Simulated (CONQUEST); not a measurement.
# AlN (F-43m) in CONQUEST: equation of state, part 2 of 2

CONQUEST 1.3. Earlier steps stand in the parts before.

### 5 Equation of state, PBEsol, 10.42 Å³/atom

Conquest_input reads:

```
IO.Title AlN
IO.Coordinates coords.dat
IO.FractionalAtomicCoords T
IO.Iprint 2
IO.Iprint_init 1
General.NumberOfSpecies 2
General.PseudopotentialType hamann
AtomMove.TypeOfRun static
AtomMove.FullStress T
Grid.PointsAlongX 36
Grid.PointsAlongY 36
Grid.PointsAlongZ 48
DM.SolutionMethod diagon
Diag.MPMesh T
Diag.GammaCentred T
Diag.MPMeshX 9
Diag.MPMeshY 9
Diag.MPMeshZ 6
Diag.kT 0.00183747
minE.SCTolerance 1e-6
SC.MaxIters 100
IO.AtomChargeOutput T
%block ChemicalSpeciesLabel
1 26.980 Al
2 14.010 N
%endblock
```

coords.dat reads:

```
    5.8366710591     0.0000000000     0.0000000000
    0.0000000000     5.8366710591     0.0000000000
    0.0000000000     0.0000000000     8.2542993708
4
  0.0000000000   0.0000000000   0.0000000000 1 T T T
  0.5000000000   0.5000000000   0.5000000000 1 T T T
  0.0000000000   0.5000000000   0.7500000000 2 T T T
  0.5000000000   0.0000000000   0.2500000000 2 T T T
```

Potentials or basis: PseudoDojo NC PBEsol, DZP, grid of 36 × 36 × 48 points.

Command:

```sh
> OMP_NUM_THREADS=1 Conquest
```

Log:

```text
Simulation cell dimensions:     5.8367 a0 x     5.8367 a0 x     8.2543 a0

      Atomic coordinates (a0)
         Atom         X         Y         Z  Species
            1    0.0000    0.0000    0.0000        1
            2    2.9183    2.9183    4.1271        1
            3    0.0000    2.9183    6.1907        2
            4    2.9183    0.0000    2.0636        2

         Monkhorst-Pack mesh:   9 x   9 x   6 gamma-centred
        This calculation includes non-local pseudopotentials,
         with a maximum core radius of      8.23709393

    Job title: AlN
    Job to be run: static calculation

[... 5 lines left out ...]
      Using Fermi-Dirac smearing

    Integration grid size:     36 x   36 x   48

    Integration grid spacing:  0.162 a0 x 0.162 a0 x 0.172 a0

    Number of species:  2
    --------------------------------------------------------
    |   #  mass (au)  Charge (e)  SF Rad (a0)  NSF  Label  |
    --------------------------------------------------------
    |   1     26.980       3.000        8.426   13  Al     |
    |   2     14.010       5.000        5.675   13  N      |
    --------------------------------------------------------
          SCF tolerance:                 0.00000100
          SCF iterations:               100

    LibXC version:  6. 2. 2
    Using the GGA functional Perdew, Burke & Ernzerhof SOL
    Using the GGA functional Perdew, Burke & Ernzerhof SOL

           radial cut-off to be used is taken to be max PAO cut-off radius for this species:    8.237094

           greatest ang. mom. for making density from PAOs:  2

           radial cut-off to be used is taken to be max PAO cut-off radius for this species:    5.483972

           greatest ang. mom. for making density from PAOs:  2
    Minimum blocs/proc is      972. Maximum blocs/proc is      972
    set_atom_dens: In set_atomic_density, electrons :      16.000000000000
 matrix_size & matrix_size_padH =           52          52

    Screened ion int: energy:     -16.819425780460 Ha

    new_SC_potl: Starting.  Tolerance:  0.10000E-05

    PulayMixSC: Starting Pulay mixing, A_up =  0.500 A_dn =  0.500
    PulayMixSC: Spin non-polarised calculation.
          Harris-Foulkes Energy            :       -25.642844635378317 Ha
          (TS=0 as O(N) or entropic contribution is negligible)
          DFT Total Energy                 :       -25.269980827931924 Ha
          Total number of electrons        :        15.999999999999782
    PulayMixSC: Pulay iteration     1 residual:              0.17843E-01
          Harris-Foulkes Energy            :       -25.515968883808238 Ha
          (TS=0 as O(N) or entropic contribution is negligible)
          DFT Total Energy                 :       -25.471192343818533 Ha
          Total number of electrons        :        16.000005644711070
    PulayMixSC: Pulay iteration     2 residual:              0.84346E-02
          Harris-Foulkes Energy            :       -25.499152415003799 Ha
          (TS=0 as O(N) or entropic contribution is negligible)
          DFT Total Energy                 :       -25.498520199604272 Ha
          Total number of electrons        :        16.000005381137733
    PulayMixSC: Pulay iteration     3 residual:              0.22942E-02
          Harris-Foulkes Energy            :       -25.498636111116987 Ha
          (TS=0 as O(N) or entropic contribution is negligible)
          DFT Total Energy                 :       -25.498634167514020 Ha
          Total number of electrons        :        16.000006744341050
    PulayMixSC: Pulay iteration     4 residual:              0.13581E-03
          Harris-Foulkes Energy            :       -25.498634202825233 Ha
          (TS=0 as O(N) or entropic contribution is negligible)
          DFT Total Energy                 :       -25.498634212757430 Ha
          Total number of electrons        :        16.000006643626698
    PulayMixSC: Pulay iteration     5 residual:              0.80132E-05
          Harris-Foulkes Energy            :       -25.498634214735979 Ha
          (TS=0 as O(N) or entropic contribution is negligible)
          DFT Total Energy                 :       -25.498634212968202 Ha
          Total number of electrons        :        16.000006622910742
    PulayMixSC: Pulay iteration     6 residual:              0.12854E-05
          Harris-Foulkes Energy            :       -25.498634214075675 Ha
          (TS=0 as O(N) or entropic contribution is negligible)
          DFT Total Energy                 :       -25.498634214068300 Ha
          Total number of electrons        :        16.000006623294844
    PulayMixSC: Pulay iteration     7 residual:              0.97400E-07
    PulayMixSC: Reached SCF tolerance of  0.97400E-07 after      7 iterations
      | Number of electrons      =        16.000007
      |* band energy as 2Tr[K.H] =        -8.250155123761958 Ha
      |  screened ion-ion energy =       -16.819425780459746 Ha
      |  Ha correction           =        -1.204253227574638 Ha
      |  XC correction           =         0.775198098903763 Ha
      |* Harris-Foulkes energy   =       -25.498634214075675 Ha
      |* DFT total energy        =       -25.498634214068300 Ha
      |  estimated accuracy      =        -0.000000000007375 Ha

    force: Forces on atoms (Ha/a0)
    force:  Atom   X              Y              Z
    force:     1   0.0000000000  -0.0000000000   0.0000000000
    force:     2  -0.0000000000  -0.0000000000  -0.0000000000
    force:     3  -0.0000000000   0.0000000000  -0.0000000000
    force:     4  -0.0000000000  -0.0000000000   0.0000000000

    force: Maximum force :        0.00000000(Ha/a0) on atom         4 in y direction
    force: Force Residual:        0.00000000 Ha/a0
    force: Total stress:         -3.54547788     0.00000000     0.00000000 GPa
                             0.00000000    -3.54547788     0.00000000
                             0.00000000     0.00000000    -3.85861003
    force: Average pressure:      3.64985526 GPa

    force: Finished force
    get_E_and_F: Change in energy during last step of electronic optimisation:  0.66030E-09

    BIBLIOGRAPHY: Please consider citing the following references in the conquest.bib file

    CONQUEST:         Bowler2002pt, Miyazaki2004, Nakata2020
    Basis:            Bowler2019
    DM:               Bowler:2006xr
    Pseudopotentials: Hamann2013, Bowler2019
    XC references from LibXC:
```

Results:

```yaml
Free_energy: -693.8532 eV
Pressure: 3.6 GPa
Band_gap_on_the_k_mesh: 3.14 eV
Mulliken_charges: Al +0.68; N -0.68 e
```

Caveat: Mulliken charges move with the basis; an odd mesh through Γ misses points on the zone boundary, where band edges often lie; the basis of atomic orbitals isn't converged, which shifts pressures, moduli and gaps; the run breaks the cell's symmetry a little.

### 6 Equation of state, PBEsol, 10.63 Å³/atom (volume scaled by 1.02)

Conquest_input is that of step 5.

coords.dat reads:

```
    5.8753256364     0.0000000000     0.0000000000
    0.0000000000     5.8753256364     0.0000000000
    0.0000000000     0.0000000000     8.3089651982
4
  0.0000000000   0.0000000000   0.0000000000 1 T T T
  0.5000000000   0.5000000000   0.5000000000 1 T T T
  0.0000000000   0.5000000000   0.7500000000 2 T T T
  0.5000000000   0.0000000000   0.2500000000 2 T T T
```

Potentials or basis: PseudoDojo NC PBEsol, DZP, grid of 36 × 36 × 48 points.

Command:

```sh
> OMP_NUM_THREADS=1 Conquest
```

The run converged. Its results:

| Property | Result |
| --- | --- |
| Free energy | -693.8630 eV |
| Pressure | 0.0 GPa |
| Band gap on the k mesh | 3.13 eV |
| Mulliken charges | Al +0.71; N -0.71 e |

Caveat: Mulliken charges move with the basis; an odd mesh through Γ misses points on the zone boundary, where band edges often lie; the basis of atomic orbitals isn't converged, which shifts pressures, moduli and gaps; the run breaks the cell's symmetry a little.

### 7 Equation of state, PBEsol, 10.83 Å³/atom (volume scaled by 1.04)

Conquest_input is that of step 6.

coords.dat reads:

```
    5.9134781705     0.0000000000     0.0000000000
    0.0000000000     5.9134781705     0.0000000000
    0.0000000000     0.0000000000     8.3629210295
4
  0.0000000000   0.0000000000   0.0000000000 1 T T T
  0.5000000000   0.5000000000   0.5000000000 1 T T T
  0.0000000000   0.5000000000   0.7500000000 2 T T T
  0.5000000000   0.0000000000   0.2500000000 2 T T T
```

Command:

```sh
> OMP_NUM_THREADS=1 Conquest
```

It converged, with:

```yaml
Free_energy: -693.8538 eV
Pressure: -3.5 GPa
Band_gap_on_the_k_mesh: 3.12 eV
Mulliken_charges: Al +0.74; N -0.74 e
```

Caveat: Mulliken charges move with the basis; an odd mesh through Γ misses points on the zone boundary, where band edges often lie; the basis of atomic orbitals isn't converged, which shifts pressures, moduli and gaps; the run breaks the cell's symmetry a little.

### 8 Equation of state, PBEsol, 11.04 Å³/atom (volume scaled by 1.06)

Conquest_input is that of step 7.

coords.dat reads:

```
    5.9511446521     0.0000000000     0.0000000000
    0.0000000000     5.9511446521     0.0000000000
    0.0000000000     0.0000000000     8.4161894786
4
  0.0000000000   0.0000000000   0.0000000000 1 T T T
  0.5000000000   0.5000000000   0.5000000000 1 T T T
  0.0000000000   0.5000000000   0.7500000000 2 T T T
  0.5000000000   0.0000000000   0.2500000000 2 T T T
```

Command:

```sh
> OMP_NUM_THREADS=1 Conquest
```

It converged, with:

| Property | Result |
| --- | --- |
| Free energy | -693.8270 eV |
| Pressure | -6.8 GPa |
| Band gap on the k mesh | 3.11 eV |
| Mulliken charges | Al +0.76; N -0.76 e |

Caveat: Mulliken charges move with the basis; an odd mesh through Γ misses points on the zone boundary, where band edges often lie; the basis of atomic orbitals isn't converged, which shifts pressures, moduli and gaps; the run breaks the cell's symmetry a little.

### 9 Equation of state, PBEsol

Potentials or basis: PseudoDojo NC PBEsol, DZP, grid of 36 × 36 × 48 points.

This step only gathers the single runs of the series.

What came out:

```yaml
Equilibrium_volume: 10.62 Å³/atom
Bulk_modulus: 186 GPa
Pressure_derivative_of_the_bulk_modulus: "6.1 (rough: it moves with the points fitted)"
```

Energy against volume, from the lowest point:
| volume (Å³/atom) | energy (meV/atom) |
| --- | --- |
| 9.792 | 45.19 |
| 10.001 | 24.05 |
| 10.209 | 9.94 |
| 10.417 | 2.46 |
| 10.626 | 0.00 |
| 10.834 | 2.30 |
| 11.042 | 9.00 |

Caveat: the DZP basis gives volumes some 2 % larger than converged bases do, and moduli off by several per cent; the basis of atomic orbitals isn't converged, which shifts pressures, moduli and gaps.
